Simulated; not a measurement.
The system is TiNi.

```
Ni Ti
1.0
     2.88370    0.00000    0.00000
     0.00000    4.10620    0.00000
    -0.64457    0.00000    4.62268
Ni Ti
2 2
Cartesian
  -0.0011 3.0796 0.8080
  2.2402 1.0266 3.8146
  1.5161 1.0266 1.3017
  0.7230 3.0796 3.3209
```

Alike in all runs: program unnamed; functional PBEsol; potentials or basis built-in PAW; cutoff 420 eV (not typed: the program's choice for these potentials); k mesh 8 × 6 × 5; occupations fermi-dirac, width 0.05 eV.

The same cell was started in several ways:

```tsv
start	free energy over the lowest (meV/atom)	net moment (μB)	site or absolute moments (μB)	gap
collinear spin, ferromagnetic start of up to 0.75 μB; fixed moment 3	166.3	3.00	Ni +0.45; Ti +0.68	-
collinear spin, program default start; fixed moment 0	0.0	0.00	-	-
collinear spin, ferromagnetic start of up to 1.25 μB; fixed moment 5	478.6	5.00	Ni +0.79; Ti +1.07	-
collinear spin, ferromagnetic start of up to 1 μB; fixed moment 4	288.7	4.00	Ni +0.60; Ti +0.89	-
collinear spin, ferromagnetic start of up to 1.5 μB; fixed moment 6	736.7	6.00	Ni +0.99; Ti +1.24	-
collinear spin, ferromagnetic start of up to 2 μB; fixed moment 8	1440.2	8.00	Ni +1.36; Ti +1.57	-
collinear spin, ferromagnetic start of up to 0.5 μB; fixed moment 2	78.1	2.00	Ni +0.30; Ti +0.46	-
collinear spin, ferromagnetic start of up to 0.25 μB; fixed moment 1	23.2	1.00	Ni +0.14; Ti +0.24	-
```

All polarised runs hold their moment fixed, so the table maps the energy against it. A still lower state may exist.

Caveats: the total moment is fixed, so each spin has its own Fermi level; forces of over 1 eV/Å show positions far from the minimum, so gaps and moduli don't describe the material at rest (some runs).

Timing: 8 timed runs behind this (PBEsol single point; inputs of 4 atoms) needed 15 to 38 s of wall time each (median 27 s), on 2 threads of Intel Xeon at 2.5 GHz (Skylake/Cascade Lake). Launch command: `dft run input.yaml --threads 2 --pin off --max-ram 5632MiB --backend cpu --events-out ev --progress --plain --runs-dir out`. The hosts were shared, and the program was a development build.
